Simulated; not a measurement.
Relaxation: MgCrF₆

The input file (plane waves):

```yaml
crystal:
  lattice:
    - [2.55297119, 1.47396351, 4.39385848]
    - [-2.55297119, 1.47396351, 4.39385848]
    - [0.0, -2.94791698, 4.39385848]
  atoms:
    - { symbol: Cr, position: [0.0, 0.0, 0.0] }
    - { symbol: F, position: [0.245, 0.655, 0.86] }
    - { symbol: F, position: [0.86, 0.245, 0.655] }
    - { symbol: F, position: [0.655, 0.86, 0.245] }
    - { symbol: F, position: [0.755, 0.345, 0.14] }
    - { symbol: F, position: [0.14, 0.755, 0.345] }
    - { symbol: F, position: [0.345, 0.14, 0.755] }
    - { symbol: Mg, position: [0.5, 0.5, 0.5] }
kpoints:
  mp_grid: { grid: [4, 4, 4], shift: [0, 0, 0] }
magnetization:
  spin_polarized: true
scf:
  occupations: { method: fermi_dirac }
  lower_state_search: "off"
hamiltonian:
  pseudopotentials: { kind: paw }
  xc: r2scan
  hubbard: { projectors: atomic, sites: [{ species: Cr, l: d, u_eff: 5.95 }] }
basis:
  ecutwfc: 500
  fft_grid_basis: typed
relax:
  max_steps: 80
output:
  forces: true
  stress: true
  eigenvalues: true
  bader: true
  populations: true
  elf: true
  write_potential: true
  volumetric_format: npy
  dos:
    e_range: [-12, 8]
    de: 0.05
    projected: { site_lists: { Cr: [Cr], F: [F], Mg: [Mg] } }
checkpoint:
  read: saved_state
```

The command:

```bash
dft run input.yaml --threads 2 --pin off --max-ram 4096MiB --backend cpu --events-out ev --progress --plain --runs-dir out
```

Origin of the cell: a database entry, scaled a little.

The smearing width isn't typed, so it takes its default of 0.1 eV.

The saved state is a converged single point of the same cell, with its larger moments on Cr1 up.

Steps:

| step | ΔF (meV/atom) | max force component (eV/Å) | SCF iterations | step was |
| --- | --- | --- | --- | --- |
| 1 | 0.0 | 0.425 | 9 | accepted |
| 2 | -3.1 | 0.218 | 6 | accepted |
| 3 | -4.1 | 0.015 | 7 | accepted |
| 4 | -4.1 | 0.008 | 7 | accepted |

The starting structure.

Space group R-3 (No. 148); the run's cell has a = 5.291 Å, b = 5.291 Å, c = 5.291 Å, α = 57.70°, β = 57.70°, γ = 57.70°. Shortest distances: Cr–F 1.86 Å, F–Mg 1.97 Å, F–F 2.61 Å.

After:

Space group R-3 (No. 148); the run's cell has a = 5.291 Å, b = 5.291 Å, c = 5.291 Å, α = 57.70°, β = 57.70°, γ = 57.70°. Shortest distances: Cr–F 1.84 Å, F–Mg 1.98 Å, F–F 2.60 Å.

```yaml
crystal:
  lattice:
    - [2.55297, 1.47396, 4.39386]
    - [-2.55297, 1.47396, 4.39386]
    - [0.00000, -2.94792, 4.39386]
  atoms:
    - { symbol: Cr, position: [0.00000, 0.00000, 0.00000] }
    - { symbol: F, position: [0.23749, 0.65655, 0.86364] }
    - { symbol: F, position: [0.86364, 0.23749, 0.65655] }
    - { symbol: F, position: [0.65655, 0.86364, 0.23749] }
    - { symbol: F, position: [0.76251, 0.34345, 0.13636] }
    - { symbol: F, position: [0.13636, 0.76251, 0.34345] }
    - { symbol: F, position: [0.34345, 0.13636, 0.76251] }
    - { symbol: Mg, position: [0.50000, 0.50000, 0.50000] }
```

* Free energy lowered by: 4.1 meV/atom
* Final pressure: -0.45 GPa
* Relaxation steps listed: 4
* Gap on the mesh: 1.36 eV
* Site moments at the end (small spheres, which read low): Cr1 +1.8 μB
* Total moment: 2.00 μB

Caveats: the SCF threshold is looser than advised for a stress; the magnetic state was chosen at the start cell and may not be the lowest after relaxing; the relaxation held the start's symmetry, so the end may be a saddle point.

Time: 53 s on 2 threads of Intel(R) Xeon(R) 6975P-C (Granite Rapids) (shared host), peak memory 0.89 GiB, from a saved density.
